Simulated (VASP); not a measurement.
NiH2O2:

```
Ni O H
1.0
     3.12680    0.00000    0.00000
    -1.56340    2.70789    0.00000
     0.00000    0.00000    4.60600
Ni O H
1 2 2
Direct
  0.00000 0.00000 0.00000
  0.66667 0.33333 0.78470
  0.33333 0.66667 0.21530
  0.66667 0.33333 0.54630
  0.33333 0.66667 0.45370
```

Base run:

- Program: VASP 6.6.1
- Functional: LDA
- Potentials or basis: VASP PAW LDA potentials, release 64 (Ni, O, H)
- Cutoff: 520 eV
- k mesh: 10 × 10 × 6
- Occupations: gaussian, width 0.02 eV
- Spin: collinear spin, ferromagnetic start
- Starting moments: [1.0, 0.0, 0.0, 0.0, 0.0] μB

Its results: band gap on the k mesh 0.34 eV, indirect (least direct gap 0.73 eV); net moment 2.00 μB per cell.

Problem. The run is repeated on the same cell with these changes: functional from LDA to PBEsol; potentials or basis from VASP PAW LDA potentials, release 64 (Ni, O, H) to VASP PAW PBE potentials, release 64 (Ni, O, H). What comes out?

Solution. Band gap on the k mesh 0.71 eV, indirect (least direct gap 1.11 eV); net moment 2.00 μB per cell.

Caveats: a cell with one magnetic atom can't hold antiferromagnetic order, which such compounds often take.

A k mesh can miss the band edges.

Wall time of the runs with 5 atoms in the input: LDA band structure, 74 s; PBEsol band structure, 78 s. They ran on 2 MPI ranks of Intel Xeon Platinum 8259CL (Skylake/Cascade Lake). Launch command: `mpirun -np 2 vasp_std > vasp.out`. The times give a sense of scale, and aren't a controlled comparison. The hosts were shared with other jobs.
